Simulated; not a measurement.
Input for the program (plane-wave DFT, PAW):

```yaml
crystal:
  lattice:
    - [4.253231323, 0.0, 0.0]
    - [0.0, 4.253231323, 0.0]
    - [0.0, 0.0, 4.253231323]
  atoms:
    - { symbol: Sr, position: [0.0, 0.0, 0.0] }
    - { symbol: Te, position: [0.5, 0.5, 0.5] }
basis:
  ecutwfc: 420
kpoints:
  mp_grid: { grid: [10, 10, 10] }
hamiltonian:
  xc: pbe
scf:
  occupations: { method: gaussian, width: 0.05 }
output:
  forces: true
  stress: true
  eigenvalues: true
```

It can be run as
```bash
dft run input.yaml --threads 1 --pin off --backend cpu --events-out ev --progress --plain --runs-dir out  # memory cap (--max-ram) not shown
```

The calculation used DFT PBE, scalar-relativistic, plane waves, PAW.

From the run's log, abridged:

```
Pseudopotentials: kind: paw
Pseudopotential: Sr, paw, valence charge 10, recommended cutoff 420 eV (normal)
Pseudopotential: Te, paw, valence charge 16, recommended cutoff 420 eV (normal)
Functional definition: PBE
Crystal: 2 atoms, lattice volume = 76.941 Å³
Basis set: ecut = 420 eV, 1503 PW (Γ), exchange–correlation on 60×60×60 points (8 copies of the dense FFT grid, shifted against one another)
Bands: 17, of which v1, the nominal top of the filled ones, is band 13 counted from 1 (12 counted from 0)
Symmetry: 48 space group operations
Space group: Pm-3m (ITA 221), of the structure as read, at distance tolerance 4.3e-5 Å
k-points: 56 of 1000
Initial density: superposition of atomic densities (neutral atoms: chi_scale 0, normalization atom), corrected by the library's trained network
Initial wavefunctions: pseudopotential atomic-orbital guess
Functional: x = pbe(κ = 0.804, μ = 0.21951497), c = pbe(β = 0.06672455)
SCF iter   1: F=—  HF=-10527.093804 eV  |F-HF|=—  |Δ(HF+E_count)|=         —  Δρ=1.17e-3  dr2=7.65e-4  ethr=1.77e-3  ⟨swp⟩=9.6  Hψ=6276  notcnv=0
SCF iter   2: F=—  HF=-10527.095995 eV  |F-HF|=—  |Δ(HF+E_count)|=   2.19e-3  Δρ=7.23e-4  dr2=3.57e-4  ethr=2.94e-6  ⟨swp⟩=3.8  Hψ=2573  notcnv=0
SCF iter   3: F=—  HF=-10527.096984 eV  |F-HF|=—  |Δ(HF+E_count)|=   9.89e-4  Δρ=1.43e-4  dr2=2.82e-5  ethr=1.37e-6  ⟨swp⟩=2.3  Hψ=1258  notcnv=0
SCF iter   4: F=—  HF=-10527.096941 eV  |F-HF|=—  |Δ(HF+E_count)|=   4.26e-5  Δρ=7.04e-5  dr2=3.77e-6  ethr=1.08e-7  ⟨swp⟩=2.3  Hψ=1619  notcnv=0
SCF iter   5: F=-10527.096943 eV  HF=-10527.096943 eV  |F-HF|=2.90e-7  |Δ(HF+E_count)|=   1.89e-6  Δρ=1.50e-5  dr2=9.81e-8  ethr=1.45e-8  ⟨swp⟩=3.0  Hψ=1652  notcnv=0
SCF iter   6: F=-10527.096943 eV  HF=-10527.096943 eV  |F-HF|=3.24e-9  |Δ(HF+E_count)|=   3.11e-7  Δρ=3.69e-6  dr2=1.34e-8  ethr=3.77e-10  ⟨swp⟩=5.1  Hψ=5148  notcnv=0
SCF 1 converged in 6 iterations: F = -10527.096943 eV  dr2 = 1.34e-8
SCF converged after 6 iterations
Free energy (F): -10527.096943 eV
Harris-Foulkes:  -10527.096943 eV  (|F-HF|=3.24e-9)
Internal energy: -10527.096943 eV  (E = F + TS)
E sigma→0 (E₀):  -10527.096943 eV
Fermi energy:    7.586538 eV
--- Per-component energies (eV) ---
  E_band       = -381.184506
  E_kinetic    = 422.687448
  E_local      = -2076.813298  (includes V_loc(G=0)·N_el)
  E_nonlocal   = -108.480823
  E_hartree    = 1034.118949
  E_xc         = -296.887019
  E_vxc        = -265.240697  (∫ρ·V_xc dr)
  E_paw        = -7357.470702  (= ΣΔE_a)
  E_vpaw       = -421.578769  (= ΣTr[D̂ρ^β])
  E_aug_tail   = -0.000187  (compensation charges beyond the density's cutoff)
  E_ewald      = -2144.251311
  E_smearing   =  0.000000  (= −TS)
--- Forces (eV/Å), atoms counted from 1 ---
  atom   1  Sr     0.00000000     0.00000000     0.00000000
  atom   2  Te     0.00000000     0.00000000     0.00000000
--- Stress (GPa, compression-positive) ---
       -3.332534       0.000000       0.000000
        0.000000      -3.332534       0.000000
        0.000000       0.000000      -3.332534
  P = ⅓ Tr σ = -3.3325 GPa (-33.325 kbar)
--- Band table (eV; the first three rows and the last of 56) ---
  k-point 0: bands = ["-28.9143", "-28.4929", "-28.4929", "-28.4929", "-28.4907", "-28.4907", "-10.8317", "-10.8317", "-10.8317", "-3.2893", "6.6331", "6.6331", "6.6331", "8.4365", "8.4946", "8.4946", "11.7190"]
  k-point 1: bands = ["-28.9138", "-28.4929", "-28.4929", "-28.4929", "-28.4907", "-28.4905", "-10.8434", "-10.8306", "-10.8306", "-3.2480", "6.0300", "6.6222", "6.6222", "8.5503", "8.6158", "9.1198", "11.7404"]
  k-point 2: bands = ["-28.9126", "-28.4930", "-28.4930", "-28.4929", "-28.4907", "-28.4901", "-10.8738", "-10.8277", "-10.8277", "-3.1358", "5.0874", "6.5923", "6.5923", "8.7096", "9.0432", "10.1960", "11.8118"]
  k-point 55: bands = ["-28.9000", "-28.4937", "-28.4937", "-28.4937", "-28.4881", "-28.4881", "-10.9107", "-10.9107", "-10.9107", "-2.2696", "4.5332", "4.5332", "4.5332", "10.4731", "10.4731", "10.4731", "13.0405"]
```

Self-consistency was reached.

Cost: the PBE single point behind this (2 atoms in its input) took 4.8 s on one thread (processor not recorded). The program was a development build.
